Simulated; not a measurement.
# Ni₂Ge films: biaxial stress and wafer bow

Plane-wave DFT, PBE, scalar-relativistic PAW potentials, cutoff 420 eV, no spin-orbit coupling; no spin polarisation. Ni₂Ge in space group P6_3/mmc, which needn't be the usual phase of this composition, strained equally along a and b of the conventional cell, with c and the atoms relaxed within the symmetry (a film with c along the normal). Stress is the in-plane mean, tension positive.

| strain (%) | stress (GPa) | E − E(0) (meV/atom) |
| --- | --- | --- |
| -3.0 | -12.95 | 27.7 |
| -2.0 | -8.33 | 12.0 |
| -1.0 | -4.02 | 2.9 |
| +0.0 | 0.01 | 0.0 |
| +1.0 | ? | 2.8 |
| +2.0 | 7.13 | 11.0 |
| +3.0 | 10.20 | 24.1 |

Q: Fit the stress, get the biaxial modulus and predict the missing row.

A: A parabola through the given rows is σ = 0.01 + 3.861 ε -0.1532 ε² GPa (ε in %), so M = dσ/dε = 386 GPa at zero. It predicts 3.72 GPa at +1.0 %; the run gave 3.73 GPa. The miss is 0.01 GPa, so the fit holds. The negative square term means that the film is stiffer in compression than in tension. The energies check it: E/V = Mε² at small strain, and a cubic fit with V = 11.94 Å³/atom gives M = 386 GPa, in agreement.

Q: How much does a 50 nm film at +0.2 % strain bow a 300 mm Si(001) wafer 775 μm thick?

A: The fit, without its small constant, gives σ = 0.77 GPa. Stoney's formula, κ = 6σt_f/(M_s t_s²) with M_s = 180.5 GPa for Si(001) (literature), gives |κ| = 2.13×10⁻³ m⁻¹ and a bow κr²/2 = 24.0 μm at r = 150 mm, with the film side concave (tension pulls the edges up). This assumes a single-crystal or fully textured, unrelaxed film at 0 K.

The cell has no gap in any row, so the stresses hang on mesh and smearing.

Cost: about 19 core-minutes for the runs cited, on Arm Neoverse N1 (shared hosts).